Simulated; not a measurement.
# TaF3: equation of state with PBE

TaF3:

```
Ta F
1.0
     3.90120    0.00000    0.00000
     0.00000    3.90120    0.00000
     0.00000    0.00000    3.90120
Ta F
1 3
Cartesian
  0.0000 0.0000 0.0000
  0.0000 0.0000 1.9506
  0.0000 1.9506 0.0000
  1.9506 0.0000 0.0000
```

```yaml
Program: an electronic-structure code
Task: equation of state
Functional: PBE
Potentials_or_basis: all-electron LAPW, scalar-relativistic
Basis_error_allowed: 0.001 eV/atom
k_mesh: 7 × 7 × 7
Occupations: fermi-dirac, width 0.05 eV
Spin: no spin polarisation
```

```
Equilibrium volume : outside the volumes run
```

Energy against volume, from the lowest point:
| volume (Å³/atom) | energy (meV/atom) |
| --- | --- |
| 13.953 | 292.11 |
| 14.250 | 222.60 |
| 14.547 | 162.46 |
| 14.843 | 110.85 |
| 15.140 | 67.03 |
| 15.437 | 30.30 |
| 15.734 | 0.00 |

All runs of the series together: 2.8 min on 2 threads of Intel(R) Xeon(R) Platinum 8375C CPU @ 2.90GHz (Ice Lake), with other jobs on the host.

Spin-orbit coupling is left out, which matters for the levels of Ta.
